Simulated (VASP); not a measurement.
# Energy and pressure at two fixed cells in VASP: time against k mesh

VASP 6.6.1. In each row only this setting changes. Both runs of a row used the same kind of processor and as many cores (2 or 4) on a shared host; rows can differ in both.

| Material | Functional | Atoms | k mesh, loosest | Irreducible k points | Time (s) | k mesh, tightest | Irreducible k points | Time (s) | Ratio |
|---|---|---|---|---|---|---|---|---|---|
| InP (R3m) | LDA (Wigner) | 2 | 4 × 4 × 4 | 13 | 6.9 | 10 × 10 × 10 | 116 | 34 | 4.9 |
| C (R-3m) | LDA (VWN5) | 2 | 4 × 4 × 4 | 13 | 4.5 | 14 × 14 × 14 | 288 | ? | ? |
| MgO (R3m) | PW86R exchange with PBE correlation | 2 | 4 × 4 × 4 | 13 | 12 | 12 × 12 × 12 | 189 | 72 | 5.9 |
| Sn (R-3m) | PW86R exchange with PBE correlation | 2 | 3 × 3 × 3 | 6 | 9.7 | 13 × 13 × 13 | 231 | 115 | 11.9 |
| CdTe (R3m) | MS2 | 2 | 4 × 4 × 4 | 13 | 38 | 8 × 8 × 8 | 65 | 132 | 3.5 |
| GaAs (R3m) | BEEF-vdW | 2 | 3 × 3 × 3 | 6 | 152 | 9 × 9 × 9 | 85 | 161 | 1.1 |
| BN (R3m) | rMS-B86bl | 2 | 4 × 4 × 4 | 13 | 17 | 14 × 14 × 14 | 288 | 174 | 10.2 |
| ZnS (P1) | BLYP | 4 | 4 × 4 × 2 | 20 | 59 | 10 × 10 × 6 | 304 | 262 | 4.5 |
| ZnSe (R3m) | SCAN+rVV10 | 2 | 4 × 4 × 4 | 13 | 665 | 10 × 10 × 10 | 116 | 1261 | 1.9 |

About how long would the open run take?

It took 42 s, 9.3 times the time of the loosest run.

The tightest run takes 1.1 to 11.9 times as long as the loosest, 4.9 times in the median. These times include fixed costs, such as the start and steps that the setting doesn't touch.

Space groups are those of the cells as run; some cells were distorted on purpose.

Hardware used for the timed run behind this: 2 MPI ranks of Intel Xeon 6975P-C (Granite Rapids). The machine was shared with other jobs.
